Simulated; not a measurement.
# InSe under changes of volume

One of the cells (29.237 Å³/atom); the others are scaled copies at fixed shape and fractional positions:

```
In Se
1.0
     2.00000    1.15470    8.44000
    -2.00000    1.15470    8.44000
     0.00000   -2.30940    8.44000
In Se
2 2
Cartesian
  0.0000 0.0000 22.4994
  0.0000 0.0000 0.0000
  0.0000 0.0000 4.3525
  0.0000 0.0000 9.7102
```

```yaml
Program: an electronic-structure code
Functional: r2SCAN
Potentials_or_basis: all-electron LAPW, scalar-relativistic
Cutoff: 251 eV (chosen from the basis error)
Basis_error_allowed: 0.002 eV/atom
k_mesh: 8 × 8 × 8
Occupations: fermi-dirac, width 0.05 eV
Spin: no spin polarisation
```

| volume (Å³/atom) | energy over the lowest point (meV/atom) | pressure (GPa) | gap on the mesh (eV) | largest force (eV/Å) |
| --- | --- | --- | --- | --- |
| 27.483 | 35.02 | 5.1 | 1.08 | 0.550 |
| 28.068 | 19.06 | 3.6 | 1.01 | 0.412 |
| 28.652 | ? | ? | ? | ? |
| 29.237 | 2.06 | 1.1 | 0.88 | 0.237 |
| 29.822 | 0.00 | 0.0 | 0.81 | 0.158 |
| 30.406 | 1.63 | -0.9 | 0.76 | 0.274 |
| 30.991 | 6.58 | -1.8 | 0.70 | 0.402 |

Q: What does the run at 28.652 Å³/atom give?

A: Energy over the lowest point 8.25 meV/atom; pressure 2.3 GPa; gap on the mesh 0.94 eV; largest force 0.322 eV/Å.

Worked out: A Birch-Murnaghan fit of order 3 (a polynomial in V^(-2/3)) to the other rows has its minimum at 29.84 Å³/atom with B0 = V·E''(V) = 51 GPa and B' = 4.6 at fixed shape and positions, which overstates the stiffness. It gives 8.26 meV/atom at 28.652 Å³/atom, against the run's 8.25, and -dE/dV = 2.3 GPa, against 2.3. A straight line through the other rows of the gap, of slope -3.17 eV per unit of ln V (its deformation potential), gives 0.95 eV, against the run's 0.94.

Energies are extrapolated to zero smearing.

Caveats: spin-orbit coupling is left out, which moves the levels of the heavy elements.

A mesh can miss the band edges.

Time and hardware: 7 timed runs behind this (r2SCAN single point; inputs of 4 atoms) needed 75 to 79 s of wall time each (median 77 s), on 2 threads of Arm Neoverse V2. Launch command: `dft run input.yaml --threads 2 --pin off --max-ram 8192MiB --backend cpu --events-out ev --progress --plain --runs-dir out`. The hosts were shared, so the times are rough. The program was a development build.
